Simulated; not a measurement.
**ZrGeS: under pressure**

The task here is to estimate one member of a computed series from the others.

Computed with an electronic-structure code (DFT PBEsol, scalar-relativistic, plane waves, PAW, unless a step's input says otherwise).

1 further run of the same task is left out (set aside as unsound or not needed).

## The system as given

It takes space group P4/nmm (No. 129, tetragonal). The conventional cell has a = 3.600 Å, b = 3.600 Å, c = 7.996 Å, α = 90.00°, β = 90.00°, γ = 90.00°. Zr (site symmetry 4mm) has 5 S at 2.68 to 2.75 Å and 4 Ge at 2.85 Å in its first shell of neighbours. Around Ge (site symmetry -4m2) lie 4 Ge at 2.55 Å and 4 Zr at 2.85 Å. S (site symmetry 4mm) has 5 Zr at 2.68 to 2.75 Å in its first shell of neighbours.

Coordinates:

```
Zr Ge S
1.0
     3.60008    0.00000    0.00000
     0.00000    3.60008    0.00000
     0.00000    0.00000    7.99582
Zr Ge S
2 2 2
Direct
  0.00000 0.50000 0.27654
  0.50000 0.00000 0.72346
  0.00000 0.00000 0.00000
  0.50000 0.50000 0.00000
  0.00000 0.50000 0.62014
  0.50000 0.00000 0.37986
```

It is the result of an earlier relaxation at this level (volume 17.27 Å³/atom; gap on the mesh: none (metal)).

The first run:

File input.yaml:

```yaml
crystal:
  lattice:
    - [3.6343448399, 0.0, 0.0]
    - [0.0, 3.6343448399, 0.0]
    - [0.0, 0.0, 8.0719287798]
  atoms:
    - { symbol: Zr, position: [0.0, 0.5, 0.2765405941] }
    - { symbol: Zr, position: [0.5, 0.0, 0.7234594059] }
    - { symbol: Ge, position: [0.0, 0.0, 0.0] }
    - { symbol: Ge, position: [0.5, 0.5, 0.0] }
    - { symbol: S, position: [0.0, 0.5, 0.6201431987] }
    - { symbol: S, position: [0.5, 0.0, 0.3798568013] }
basis:
  ecutwfc: 420
kpoints:
  mp_grid: { grid: [10, 10, 6] }
hamiltonian:
  xc: pbesol
scf:
  occupations: { method: gaussian, width: 0.1 }
output:
  forces: true
  stress: true
  eigenvalues: true
relax:
  adjacent_minimum: "off"
  f_tol: 0.008
  max_steps: 50
  cell: { stress_tol: 0.08, p_target: -3.0 }
```

Started as:

```bash
> dft run input.yaml --threads 1 --pin off --max-ram 2560MiB --backend cpu --events-out ev --progress --plain --runs-dir out
```

Steps of the session up to this table: Target pressure -3 GPa; Target pressure 3 GPa; 8 GPa; 15 GPa; 30 GPa; 60 GPa.

One of the session's tables, all rows but one given; the rest of the session is left out.

Lengths are those of the vectors of the cell that was run:

```
P (GPa)  V (Å³/atom)  a (Å)  b (Å)  c (Å)  ΔH (eV/atom)
     -3        17.69  3.629  3.629  8.063        -0.327
      0        17.27  3.600  3.600  7.996         0.000
      3        16.90  3.574  3.574  7.938         0.320
      8            ?      ?      ?      ?             ?
     15        15.74  3.491  3.491  7.748         1.540
     30        14.72  3.415  3.415  7.573         2.963
     60        13.33  3.306  3.306  7.318         5.579
```

Estimate the missing values for P (GPa) = 8.

Worked estimate for «V (Å³/atom)». A straight line through the neighbours (3, 16.90) and (15, 15.74) gives 16.90 + (15.74 − 16.90) × (8 − 3) / (15 − 3) = 16.42; a parabola fitted to 4 rows on both sides gives 16.38.

The run gave: V (Å³/atom): 16.37; a (Å): 3.537; b (Å): 3.537; c (Å): 7.850; ΔH (eV/atom): 0.839. In «V (Å³/atom)» the line misses by +0.05 and the parabola by +0.01.

ΔH is E + PV over the energy at zero pressure; a, b and c are the vectors of the computed cell. 

Caveats from the session: Other structures may take over in this range; these runs cannot find them.

Cost: 6 of the runs behind this (inputs of 6 atoms) needed 1.7 to 2.4 min of wall time each (median 2.1 min), on one thread of Intel Xeon Platinum 8259CL (Skylake/Cascade Lake). The hosts were shared, and the program was a development build.
